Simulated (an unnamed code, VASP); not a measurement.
One calculation of MgSi, two programs

```
Si Mg
1.0
     2.90839    0.00000    0.00000
     0.00000    2.90839    0.00000
     0.00000    0.00000    4.10343
Si Mg
1 1
Direct
  0.50000 0.50000 0.50000
  0.00000 0.00000 0.00000
```

The cell comes from a database or a generator and needn't be the stable form of this composition.

Alike in both runs: task single point; functional HSE(alpha, omega); k mesh 5 × 5 × 4; occupations fermi-dirac, width 0.05 eV; no spin polarisation.

```csv
,VASP,unnamed code
version,VASP 6.6.1,unnamed code
potentials or method,"VASP PAW PBE potentials, release 64 (Si, Mg)",unnamed-code PAW
plane-wave cutoff (eV),520,420
valence electrons in the cell,6,14
```

|  | VASP | unnamed code | unnamed code less VASP |
| --- | --- | --- | --- |
| gap on the k mesh at the Fermi level (eV) | none | none | - |
| pressure (GPa) | -1.4 | -1.1 | +0.28 |
| largest component of the traceless stress (GPa) | 3.28 | 2.98 | -0.294 |

A gap of «none» marks a metal or a gap that the smearing closes. The two sets of potentials don't hold the same shells in valence.

Caveats: the k mesh is coarse (spacing up to 0.43 Å⁻¹), so the values aren't converged, least of all with exact exchange; the PAW data sets were made with another functional, which shifts forces and pressure a little (VASP); the PAW data sets come from PBE, with cores solved anew for the run's functional, which leaves a small shift of forces and pressure (unnamed code); the thresholds are loose for stress (unnamed code).

How long it took:

|  | VASP | unnamed code |
| --- | --- | --- |
| wall time | not given | 7 s |
| run on | 1 core | 2 threads |
| processor | AMD EPYC 7R43 (Zen 3) | AMD EPYC 7R13 (Zen 3) |
| GPUs | none | 1 NVIDIA H100 GPU |
| launch command | `mpirun -np 1 vasp_std > vasp.out` | not recorded |

Each run was timed once on a host shared with other jobs, which can slow it. A run may also have computed things that aren't shown. The unnamed code was a development build. These times show the scale of the cost.
